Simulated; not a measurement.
# AlGaN2: sliding across a plane

Aim: for AlGaN2, slide the crystal rigidly across a (0 0 1) plane.

Computed with an electronic-structure code (DFT LDA, scalar-relativistic, plane waves, PAW, unless a step's input says otherwise).

2 further runs of the same task are left out: 2 set aside as unsound or not needed. Runs told in other sessions of the task aren't counted.

**1. The starting structure**

The structure is tetragonal, space group P-4m2 (No. 115). Conventional cell: a = 3.115 Å, b = 3.115 Å, c = 4.384 Å, α = 90.00°, β = 90.00°, γ = 90.00°. Al (site symmetry -4m2) is surrounded by 4 N at 1.88 Å. Ga (site symmetry -4m2) has 4 N at 1.93 Å in its first shell of neighbours. N (site symmetry 2mm) is surrounded by 2 Al at 1.88 Å and 2 Ga at 1.93 Å.

As a file:

```
Al Ga N
1.0
    -3.11529    0.00000    0.00000
     0.00000   -3.11529    0.00000
     0.00000    0.00000   13.15299
Al Ga N
3 3 6
Direct
  0.50000 0.50000 0.16667
  0.50000 0.50000 0.50000
  0.50000 0.50000 0.83333
  0.00000 0.00000 0.33333
  0.00000 0.00000 0.66667
  0.00000 0.00000 0.00000
  0.50000 0.00000 0.24668
  0.50000 0.00000 0.58002
  0.50000 0.00000 0.91335
  0.00000 0.50000 0.08665
  0.00000 0.50000 0.41998
  0.00000 0.50000 0.75332
```

It goes back to an entry of the Materials Project, which need not be the stable form.

It is built from the cell relaxed beforehand with the same method (10.64 Å³/atom).

**2. Zero of energy**

The cell is repeated 3 times, 12 atoms in all. The reference gives a free energy of -14915.6741 eV, pressure -0.01 GPa, largest force 0.001 eV/Å and gap on the mesh 3.05 eV. It was computed beforehand with the settings of the runs below.

**3. Next: sliding across a plane**

The cut lies on the cell's a–b face, a (0 0 1) plane of area 9.71 Å², between layers 1.14 Å apart (Ga below, N above); the cell is 13.2 Å thick. Vector c is tilted by f times 0·a + 1·b (length 3.115 Å) with the atoms' Cartesian places fixed: one unrelaxed fault per cell.

**4. At f = 0.200**

The input, input.yaml:

```yaml
crystal:
  lattice:
    - [-3.1152864692, 0.0, 0.0]
    - [0.0, -3.1152864692, 0.0]
    - [0.0, -0.6230572938, 13.1529905387]
  atoms:
    - { symbol: Al, position: [0.5, 0.4753266667, 0.1233666667] }
    - { symbol: Al, position: [0.5, 0.40866, 0.4567] }
    - { symbol: Al, position: [0.5, 0.3419933333, 0.7900333333] }
    - { symbol: Ga, position: [1.0, 0.9419933333, 0.2900333333] }
    - { symbol: Ga, position: [1.0, 0.8753266667, 0.6233666667] }
    - { symbol: Ga, position: [1.0, 0.80866, 0.9567] }
    - { symbol: "N", position: [0.5, 0.959323245, 0.2033837749] }
    - { symbol: "N", position: [0.5, 0.8926565784, 0.5367171082] }
    - { symbol: "N", position: [0.5, 0.8259899117, 0.8700504416] }
    - { symbol: "N", position: [0.0, 0.4913300883, 0.0433495584] }
    - { symbol: "N", position: [0.0, 0.4246634216, 0.3766828918] }
    - { symbol: "N", position: [0.0, 0.357996755, 0.7100162251] }
basis:
  ecutwfc: 420
kpoints:
  mp_grid: { grid: [7, 7, 2] }
hamiltonian:
  xc: lda
scf:
  occupations: { method: gaussian, width: 0.05 }
output:
  forces: true
  stress: true
  eigenvalues: true
```

Started as:

```
> dft run input.yaml --threads 2 --pin off --max-ram 5120MiB --backend cpu --events-out ev --progress --plain --runs-dir out
```

Log (excerpt; [...] marks lines left out):

```text
Warning: RAYON_NUM_THREADS=2 ignored (pool sized by the plan → 2); use --threads N
[...]
Pseudopotentials: kind: paw
Pseudopotential: Al, paw, valence charge 3, recommended cutoff 420 eV (normal), Al.paw
Pseudopotential: Ga, paw, valence charge 13, recommended cutoff 420 eV (normal), Ga.paw
Pseudopotential: N, paw, valence charge 5, recommended cutoff 420 eV (normal), N.paw
Functional definition: SPW92
[...]
Crystal: 12 atoms, lattice volume = 127.650 Å³
Basis set: ecut = 420 eV, 2525 PW (Γ)
Bands: 51, of which v1, the nominal top of the filled ones, is band 39 counted from 1 (38 counted from 0)
Symmetry: 2 space group operations
Space group: Pm (ITA 6), of the structure as read, at distance tolerance 5.0e-5 Å
k-points: 32 of 98 (time reversal used)
[...]
SCF iter   1: F=—  HF=-14912.550418 eV  |F-HF|=—  |Δ(HF+E_count)|=         —  Δρ=1.13e-2  dr2=1.89e-1  ethr=1.77e-3  ⟨swp⟩=7.5  Hψ=7634  notcnv=0  defer=43
[...]
SCF iter   8: F=-14912.495923 eV  HF=-14912.495923 eV  |F-HF|=9.49e-8  |Δ(HF+E_count)|=   1.39e-7  Δρ=9.00e-6  dr2=7.09e-8  ethr=1.28e-10  ⟨swp⟩=10.8  Hψ=6964  notcnv=0
[...]
SCF converged after 8 iterations
Free energy (F): -14912.495923 eV
[...]
E sigma→0 (E₀):  -14912.495923 eV
Fermi energy:    9.882341 eV
[...]
--- Forces (eV/Å), atoms counted from 1 ---
  atom   1  Al     0.00000000     0.46033557     0.24746885
  atom   2  Al     0.00000000     0.00113075    -0.02987697
  atom   3  Al     0.00000000     0.09304749    -0.12896858
  atom   4  Ga     0.00000000     0.00449965    -0.02437502
  atom   5  Ga     0.00000000     0.00645079    -0.01871091
  atom   6  Ga     0.00000000   -11.29210570   -13.83049412
  atom   7  N      0.00000000     0.01221069     0.02397826
  atom   8  N      0.00000000    -0.00655886     0.02792650
[...]
--- Stress (GPa, compression-positive) ---
       -0.460429       0.000000       0.000000
        0.000000      12.320518      19.484500
        0.000000      19.484499      21.504078
  P = ⅓ Tr σ = 11.1214 GPa (111.214 kbar)
--- Band table (eV; the first three rows and the last of 32) ---
[...]
```

Wall time 19 s (2 threads of Intel Xeon at 2.50GHz (Skylake/Cascade Lake), shared host); peak memory 0.47 GiB.

**5. f = 0.400**

The input, input.yaml:

```yaml
crystal:
  lattice:
    - [-3.1152864692, 0.0, 0.0]
    - [0.0, -3.1152864692, 0.0]
    - [0.0, -1.2461145877, 13.1529905387]
  atoms:
    - { symbol: Al, position: [0.5, 0.4506533333, 0.1233666667] }
    - { symbol: Al, position: [0.5, 0.31732, 0.4567] }
    - { symbol: Al, position: [0.5, 0.1839866667, 0.7900333333] }
    - { symbol: Ga, position: [1.0, 0.8839866667, 0.2900333333] }
    - { symbol: Ga, position: [1.0, 0.7506533333, 0.6233666667] }
    - { symbol: Ga, position: [1.0, 0.61732, 0.9567] }
    - { symbol: "N", position: [0.5, 0.91864649, 0.2033837749] }
    - { symbol: "N", position: [0.5, 0.7853131567, 0.5367171082] }
    - { symbol: "N", position: [0.5, 0.6519798234, 0.8700504416] }
    - { symbol: "N", position: [0.0, 0.4826601766, 0.0433495584] }
    - { symbol: "N", position: [0.0, 0.3493268433, 0.3766828918] }
    - { symbol: "N", position: [0.0, 0.21599351, 0.7100162251] }
basis:
  ecutwfc: 420
kpoints:
  mp_grid: { grid: [7, 7, 2] }
hamiltonian:
  xc: lda
scf:
  occupations: { method: gaussian, width: 0.05 }
output:
  forces: true
  stress: true
  eigenvalues: true
```

Started as:

```
> dft run input.yaml --threads 2 --pin off --max-ram 5120MiB --backend cpu --events-out ev --progress --plain --runs-dir out
```

Log (excerpt; [...] marks lines left out):

```text
Warning: RAYON_NUM_THREADS=2 ignored (pool sized by the plan → 2); use --threads N
[...]
Pseudopotentials: kind: paw
Pseudopotential: Al, paw, valence charge 3, recommended cutoff 420 eV (normal), Al.paw
Pseudopotential: Ga, paw, valence charge 13, recommended cutoff 420 eV (normal), Ga.paw
Pseudopotential: N, paw, valence charge 5, recommended cutoff 420 eV (normal), N.paw
Functional definition: SPW92
[...]
Crystal: 12 atoms, lattice volume = 127.650 Å³
Basis set: ecut = 420 eV, 2523 PW (Γ)
Bands: 51, of which v1, the nominal top of the filled ones, is band 39 counted from 1 (38 counted from 0)
Symmetry: 2 space group operations
Space group: Pm (ITA 6), of the structure as read, at distance tolerance 5.0e-5 Å
k-points: 32 of 98 (time reversal used)
[...]
SCF iter   9: F=-14900.251257 eV  HF=-14900.251257 eV  |F-HF|=8.77e-9  |Δ(HF+E_count)|=   2.14e-8  Δρ=2.70e-6  dr2=1.26e-8  ethr=1.28e-10  ⟨swp⟩=10.9  Hψ=6754  notcnv=0
[...]
SCF converged after 9 iterations
Free energy (F): -14900.251257 eV
[...]
E sigma→0 (E₀):  -14900.251257 eV
Fermi energy:    9.884491 eV
[...]
--- Forces (eV/Å), atoms counted from 1 ---
  atom   1  Al     0.00000000     0.32816705     0.99109824
  atom   2  Al     0.00000000     0.00091782     0.01693722
  atom   3  Al     0.00000000     0.05936896    -0.33162408
  atom   4  Ga     0.00000000     0.00706853    -0.01341375
  atom   5  Ga     0.00000000     0.00470708     0.04095872
  atom   6  Ga     0.00000000   -19.17008271   -73.16880763
  atom   7  N      0.00000000     0.03989327    -0.08797804
  atom   8  N      0.00000000    -0.00457523    -0.01721011
[...]
--- Stress (GPa, compression-positive) ---
       -0.701449       0.000000       0.000000
        0.000000       8.858349      29.984353
        0.000000      29.984352     110.759459
  P = ⅓ Tr σ = 39.6388 GPa (396.388 kbar)
--- Band table (eV; the first three rows and the last of 32) ---
[...]
```

Wall time 21 s (2 threads of Intel Xeon at 2.50GHz (Skylake/Cascade Lake), shared host); peak memory 0.47 GiB.

**6. f = 0.100**

The input, input.yaml:

```yaml
crystal:
  lattice:
    - [-3.1152864692, 0.0, 0.0]
    - [0.0, -3.1152864692, 0.0]
    - [0.0, -0.3115286469, 13.1529905387]
  atoms:
    - { symbol: Al, position: [0.5, 0.4876633333, 0.1233666667] }
    - { symbol: Al, position: [0.5, 0.45433, 0.4567] }
    - { symbol: Al, position: [0.5, 0.4209966667, 0.7900333333] }
    - { symbol: Ga, position: [1.0, 0.9709966667, 0.2900333333] }
    - { symbol: Ga, position: [1.0, 0.9376633333, 0.6233666667] }
    - { symbol: Ga, position: [1.0, 0.90433, 0.9567] }
    - { symbol: "N", position: [0.5, 0.9796616225, 0.2033837749] }
    - { symbol: "N", position: [0.5, 0.9463282892, 0.5367171082] }
    - { symbol: "N", position: [0.5, 0.9129949558, 0.8700504416] }
    - { symbol: "N", position: [0.0, 0.4956650442, 0.0433495584] }
    - { symbol: "N", position: [0.0, 0.4623317108, 0.3766828918] }
    - { symbol: "N", position: [0.0, 0.4289983775, 0.7100162251] }
basis:
  ecutwfc: 420
kpoints:
  mp_grid: { grid: [7, 7, 2] }
hamiltonian:
  xc: lda
scf:
  occupations: { method: gaussian, width: 0.05 }
output:
  forces: true
  stress: true
  eigenvalues: true
```

Started as:

```
> dft run input.yaml --threads 2 --pin off --max-ram 5120MiB --backend cpu --events-out ev --progress --plain --runs-dir out
```

Log (excerpt; [...] marks lines left out):

```text
Warning: RAYON_NUM_THREADS=2 ignored (pool sized by the plan → 2); use --threads N
[...]
Pseudopotentials: kind: paw
Pseudopotential: Al, paw, valence charge 3, recommended cutoff 420 eV (normal), Al.paw
Pseudopotential: Ga, paw, valence charge 13, recommended cutoff 420 eV (normal), Ga.paw
Pseudopotential: N, paw, valence charge 5, recommended cutoff 420 eV (normal), N.paw
Functional definition: SPW92
[...]
Crystal: 12 atoms, lattice volume = 127.650 Å³
Basis set: ecut = 420 eV, 2521 PW (Γ)
Bands: 51, of which v1, the nominal top of the filled ones, is band 39 counted from 1 (38 counted from 0)
Symmetry: 2 space group operations
Space group: Pm (ITA 6), of the structure as read, at distance tolerance 5.0e-5 Å
k-points: 32 of 98 (time reversal used)
[...]
SCF iter   8: F=-14915.008002 eV  HF=-14915.008002 eV  |F-HF|=6.90e-8  |Δ(HF+E_count)|=   1.65e-8  Δρ=5.39e-6  dr2=2.50e-8  ethr=1.28e-10  ⟨swp⟩=9.8  Hψ=6487  notcnv=0
[...]
SCF converged after 8 iterations
Free energy (F): -14915.008002 eV
[...]
E sigma→0 (E₀):  -14915.008002 eV
Fermi energy:    9.927641 eV
[...]
--- Forces (eV/Å), atoms counted from 1 ---
  atom   1  Al     0.00000000     0.27572310     0.06207095
  atom   2  Al     0.00000000     0.00065765    -0.01049091
  atom   3  Al     0.00000000     0.05569249    -0.03328038
  atom   4  Ga     0.00000000     0.00156069    -0.00780396
  atom   5  Ga     0.00000000     0.00342706    -0.00743473
  atom   6  Ga     0.00000000    -4.11270667    -2.78536332
  atom   7  N      0.00000000    -0.00293444     0.01048031
  atom   8  N      0.00000000    -0.00374689     0.00934929
[...]
--- Stress (GPa, compression-positive) ---
       -0.141474       0.000000       0.000000
        0.000000       3.696983       7.635273
        0.000000       7.635273       4.374476
  P = ⅓ Tr σ = 2.6433 GPa (26.433 kbar)
--- Band table (eV; the first three rows and the last of 32) ---
[...]
```

Wall time 17 s (2 threads of Intel Xeon at 2.50GHz (Skylake/Cascade Lake), shared host); peak memory 0.47 GiB.

**7. Point f = 0.300**

The input, input.yaml:

```yaml
crystal:
  lattice:
    - [-3.1152864692, 0.0, 0.0]
    - [0.0, -3.1152864692, 0.0]
    - [0.0, -0.9345859408, 13.1529905387]
  atoms:
    - { symbol: Al, position: [0.5, 0.46299, 0.1233666667] }
    - { symbol: Al, position: [0.5, 0.36299, 0.4567] }
    - { symbol: Al, position: [0.5, 0.26299, 0.7900333333] }
    - { symbol: Ga, position: [1.0, 0.91299, 0.2900333333] }
    - { symbol: Ga, position: [1.0, 0.81299, 0.6233666667] }
    - { symbol: Ga, position: [1.0, 0.71299, 0.9567] }
    - { symbol: "N", position: [0.5, 0.9389848675, 0.2033837749] }
    - { symbol: "N", position: [0.5, 0.8389848675, 0.5367171082] }
    - { symbol: "N", position: [0.5, 0.7389848675, 0.8700504416] }
    - { symbol: "N", position: [0.0, 0.4869951325, 0.0433495584] }
    - { symbol: "N", position: [0.0, 0.3869951325, 0.3766828918] }
    - { symbol: "N", position: [0.0, 0.2869951325, 0.7100162251] }
basis:
  ecutwfc: 420
kpoints:
  mp_grid: { grid: [7, 7, 2] }
hamiltonian:
  xc: lda
scf:
  occupations: { method: gaussian, width: 0.05 }
output:
  forces: true
  stress: true
  eigenvalues: true
```

Started as:

```
> dft run input.yaml --threads 2 --pin off --max-ram 5120MiB --backend cpu --events-out ev --progress --plain --runs-dir out
```

Log (excerpt; [...] marks lines left out):

```text
[...]
SCF converged after 9 iterations
Free energy (F): -14907.181616 eV
[...]
E sigma→0 (E₀):  -14907.181616 eV
Fermi energy:    9.860073 eV
[...]
--- Forces (eV/Å), atoms counted from 1 ---
  atom   1  Al     0.00000000     0.49245716     0.57961744
  atom   2  Al     0.00000000     0.00131958    -0.02061577
  atom   3  Al     0.00000000     0.09539762    -0.24664306
  atom   4  Ga     0.00000000     0.00781679    -0.02557862
  atom   5  Ga     0.00000000     0.00726116    -0.00105550
  atom   6  Ga     0.00000000   -20.49312332   -39.31391290
  atom   7  N      0.00000000     0.03956724    -0.01018333
  atom   8  N      0.00000000    -0.00717360     0.01884016
[...]
--- Stress (GPa, compression-positive) ---
       -0.699173       0.000000       0.000000
        0.000000      17.043092      33.166329
        0.000000      33.166331      60.156419
  P = ⅓ Tr σ = 25.5001 GPa (255.001 kbar)
--- Band table (eV; the first three rows and the last of 32) ---
[...]
```

Run time: 21 s. Hardware: 2 threads of Intel Xeon at 2.50GHz (Skylake/Cascade Lake), shared host; peak memory 0.47 GiB.

**8. f = 0.500**

The input, input.yaml:

```yaml
crystal:
  lattice:
    - [-3.1152864692, 0.0, 0.0]
    - [0.0, -3.1152864692, 0.0]
    - [0.0, -1.5576432346, 13.1529905387]
  atoms:
    - { symbol: Al, position: [0.5, 0.4383166667, 0.1233666667] }
    - { symbol: Al, position: [0.5, 0.27165, 0.4567] }
    - { symbol: Al, position: [0.5, 0.1049833333, 0.7900333333] }
    - { symbol: Ga, position: [1.0, 0.8549833333, 0.2900333333] }
    - { symbol: Ga, position: [1.0, 0.6883166667, 0.6233666667] }
    - { symbol: Ga, position: [1.0, 0.52165, 0.9567] }
    - { symbol: "N", position: [0.5, 0.8983081126, 0.2033837749] }
    - { symbol: "N", position: [0.5, 0.7316414459, 0.5367171082] }
    - { symbol: "N", position: [0.5, 0.5649747792, 0.8700504416] }
    - { symbol: "N", position: [0.0, 0.4783252208, 0.0433495584] }
    - { symbol: "N", position: [0.0, 0.3116585541, 0.3766828918] }
    - { symbol: "N", position: [0.0, 0.1449918875, 0.7100162251] }
basis:
  ecutwfc: 420
kpoints:
  mp_grid: { grid: [7, 7, 2] }
hamiltonian:
  xc: lda
scf:
  occupations: { method: gaussian, width: 0.05 }
output:
  forces: true
  stress: true
  eigenvalues: true
```

Started as:

```
> dft run input.yaml --threads 2 --pin off --max-ram 5120MiB --backend cpu --events-out ev --progress --plain --runs-dir out
```

Log (excerpt; [...] marks lines left out):

```text
Warning: crystal.symmetry: narrowed to the stabiliser of the k-point mesh — unitary ops 4 → 2; excluded 2 operations that carry a point of the 7×7×2 mesh (shift [0, 0, 0]) off the mesh (the run samples exactly the mesh kpoints.mp_grid names, as under crystal.symmetry.detect: false, and [...]
Warning: RAYON_NUM_THREADS=2 ignored (pool sized by the plan → 2); use --threads N
[...]
Pseudopotentials: kind: paw
Pseudopotential: Al, paw, valence charge 3, recommended cutoff 420 eV (normal), Al.paw
Pseudopotential: Ga, paw, valence charge 13, recommended cutoff 420 eV (normal), Ga.paw
Pseudopotential: N, paw, valence charge 5, recommended cutoff 420 eV (normal), N.paw
Functional definition: SPW92
[...]
Crystal: 12 atoms, lattice volume = 127.650 Å³
Basis set: ecut = 420 eV, 2509 PW (Γ)
Bands: 51, of which v1, the nominal top of the filled ones, is band 39 counted from 1 (38 counted from 0)
Symmetry: 2 space group operations
k-points: 32 of 98 (time reversal used)
[...]
SCF iter   1: F=—  HF=-14896.867133 eV  |F-HF|=—  |Δ(HF+E_count)|=         —  Δρ=1.60e-2  dr2=3.61e-1  ethr=1.77e-3  ⟨swp⟩=7.4  Hψ=7575  notcnv=0  defer=43
[...]
SCF iter   9: F=-14896.823800 eV  HF=-14896.823800 eV  |F-HF|=6.84e-9  |Δ(HF+E_count)|=   1.04e-7  Δρ=2.77e-6  dr2=1.27e-8  ethr=1.28e-10  ⟨swp⟩=11.9  Hψ=6922  notcnv=0
[...]
SCF converged after 9 iterations
Free energy (F): -14896.823800 eV
[...]
E sigma→0 (E₀):  -14896.823800 eV
Fermi energy:    9.900454 eV
[...]
--- Forces (eV/Å), atoms counted from 1 ---
  atom   1  Al     0.00000000     0.00001597     1.18658459
  atom   2  Al     0.00000000     0.00001512     0.03586092
  atom   3  Al     0.00000000     0.00001333    -0.36262657
  atom   4  Ga     0.00000000     0.00000191    -0.00884839
  atom   5  Ga     0.00000000    -0.00000743     0.06129350
  atom   6  Ga     0.00000000     0.00021321   -89.79929261
  atom   7  N      0.00000000    -0.00001229    -0.12863229
  atom   8  N      0.00000000     0.00001379    -0.03527501
[...]
--- Stress (GPa, compression-positive) ---
       -0.647177       0.000000       0.000000
        0.000000       1.257594      -0.000119
        0.000000      -0.000119     135.461239
  P = ⅓ Tr σ = 45.3572 GPa (453.572 kbar)
--- Band table (eV; the first three rows and the last of 32) ---
[...]
```

It took 22 s on 2 threads of Intel Xeon at 2.50GHz (Skylake/Cascade Lake), shared host; peak memory 0.47 GiB.

**9. Results of the scan**

All points in order; energies are free energies above the reference cell:

```csv
f,γ (mJ/m²),shear traction (GPa),gap on the mesh (eV)
0.000,0,0.0,3.05
0.100,1100,75.6,3.01
0.200,5247,201.2,2.88
0.300,14020,355.2,2.76
0.400,25461,327.4,2.72
0.500,31120,0.0,2.71
```

Not run, since symmetry makes them alike: 0.600 repeats 0.400, 0.800 repeats 0.200, 0.700 repeats 0.300, 0.900 repeats 0.100. Energy, pressure and gap are the same there.

**10. Results**

```
                      quantity                     value
  highest fault energy sampled  31120 mJ/m² at f = 0.500
largest shear traction sampled                 355.2 GPa
```

In words: The highest point computed is 31120 mJ/m², at f = 0.500; the true top can lie between points. The values are for rigid blocks: relaxation normal to the plane would bring them down. The gap on the mesh stays between 2.71 and 3.05 eV. Where forces pass 15 eV/Å atoms stand far too close, the PAW spheres overlap strongly and those numbers are rough.
